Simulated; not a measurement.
# What settings do to one calculation: (0001) superlattice of 4 and 4 atomic planes of wurtzite ZnSe and CdSe, in-plane a of CdSe, 8 atoms

unnamed code (PAW, plane waves), atoms fixed. The base input:

```yaml
crystal:
  lattice:
    - [4.302225, 0.000000, 0.000000]
    - [-2.151112, 3.725835, 0.000000]
    - [0.000000, 0.000000, 13.197747]
  atoms:
    - { symbol: Zn, position: [0.338896, 0.666475, 0.999575] }
    - { symbol: Zn, position: [0.685568, 0.341680, 0.231732] }
    - { symbol: Cd, position: [0.326343, 0.667970, 0.461270] }
    - { symbol: Cd, position: [0.657861, 0.325859, 0.736369] }
    - { symbol: Se, position: [0.326983, 0.666499, 0.172176] }
    - { symbol: Se, position: [0.326067, 0.677252, 0.664327] }
    - { symbol: Se, position: [0.679129, 0.345774, 0.403069] }
    - { symbol: Se, position: [0.663343, 0.327135, 0.941156] }
kpoints:
  mp_grid: { grid: [4, 4, 1] }
hamiltonian:
  xc: pbesol
scf:
  occupations: { method: fermi_dirac, width: 0.01 }
output:
  forces: true
  eigenvalues: true
  stress: true
  populations: true
```

Command:

```sh
dft run in.yaml --threads 7 --pin off --max-ram 13300MiB --runs-dir r --events-out ev --progress --plain
```

It converged in 9 iterations and 2.5 s of wall time on 7 threads of a Neoverse-V2 processor, on a host shared with other runs; peak host memory 1 GiB; largest force component 1.55 eV/Å, pressure -1.16 GPa. The cutoff was the default, 420 eV. The base isn't a converged reference: it has few k points, and its atoms are unrelaxed. Each run below changes the keys shown and caps the iterations.

```tsv
run	changed	ending	iterations	free energy less the base (meV per atom)	rms change of forces (eV/Å)	change of pressure (GPa)	wall time (s, shared host)
1	max_iter 9	converged	9	0.0	0.000	0.00	2.5 CPU
2	ecutrho_ratio 2, max_iter 9, k points a 2×2×1 mesh centred on Γ	converged	9	251.3	0.256	2.07	0.9 CPU
3	ecutrho_ratio 6, xc revpbe, max_iter 90	converged	9	other zero	0.112	4.27	2.4 CPU
4	accuracy low (cutoff and grids as in the base), max_iter 50	converged	9	0.0	0.000	0.00	2.1 CPU
5	dispersion rvv10, ecutrho_ratio 3, xc_grid 2 (2 is the default), max_iter 90	refused	–	–	–	–	–
6	dispersion d3bjatm, max_iter 50	converged	9	other zero	0.004	-1.48	2.1 CPU
7	dr2_threshold 0.0001, max_iter 100	converged	6	0.0	0.000	0.00	2 CPU
8	accuracy low (cutoff and grids as in the base), width 2.0 eV, max_iter 50	converged	10	-2403.9	0.250	12.90	5.3 CPU
```

«Other zero»: another functional, charge or dispersion term moves the zero of energy, so the difference says nothing of accuracy.

Q: Which changes leave the result alone, and which of the same physical model moves the forces most?

A: The forces move by under 0.002 eV/Å in runs 1, 4, 7. Run 2 (ecutrho_ratio 2, max_iter 9, k points a 2×2×1 mesh centred on Γ) moves them most among the runs with the same functional, charge and dispersion term, by 0.256 eV/Å.

Q: Why did some runs give no result?

A: - run 5: inconsistent input (hamiltonian.dispersion, hamiltonian.xc): `dispersion: rvv10` has no transferable b for PBE exchange — Sabatini et al. (2013) fitted b=6.3 to rPW86, and the PBE refits of Peng & Perdew (2017) are task-dependent (b=6.6 S22 / b=10.0 layered). …
